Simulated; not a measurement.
Space group Fd-3m:1 (No. 227). a = 7.931 Å, b = 7.931 Å, c = 7.931 Å, α = 90.00°, β = 90.00°, γ = 90.00°
```csv
atom,site,symmetry,x,y,z
Sr,8a,-43m,0.5000,0.0000,0.5000
Pd,16d,.-3m,0.1250,0.6250,0.1250
```

Equation of state of this SrPd₂ structure (not necessarily the ground state), with shape and atoms relaxed at each volume where symmetry leaves them free. It has no gap at any of these volumes. The calculation used an electronic-structure code, DFT PBE, scalar-relativistic, plane waves, PAW.

Settings: cutoff 420 eV, Γ-centred mesh 8×8×8 on the computed 6-atom cell, Gaussian smearing of 0.10 eV; no spin polarisation.

```tsv
V (Å³/atom)	E − E(largest V) (meV/atom)	P (GPa)
18.292	53.09	14.12
18.915	7.28	9.59
19.539	-22.36	5.80
20.162	-38.53	2.64
20.786	-43.45	-0.01
21.410	-38.97	-2.23
22.033	-26.60	-4.08
22.865	0.00	-6.09
```

Question: Fit a third-order Birch–Murnaghan equation to E(V).

Answer: V0 = 20.78 Å³/atom, B0 = 81 GPa, B0' = 4.9.

Wall times with 6 atoms in the input, where recorded: PBE single point (7 runs), 9.7 to 17 s each; PBE cell relaxation, 66 s. They ran on one thread of Arm Neoverse V1. The times give a sense of scale, and aren't a controlled comparison. The hosts were shared with other jobs. The program was a development build.
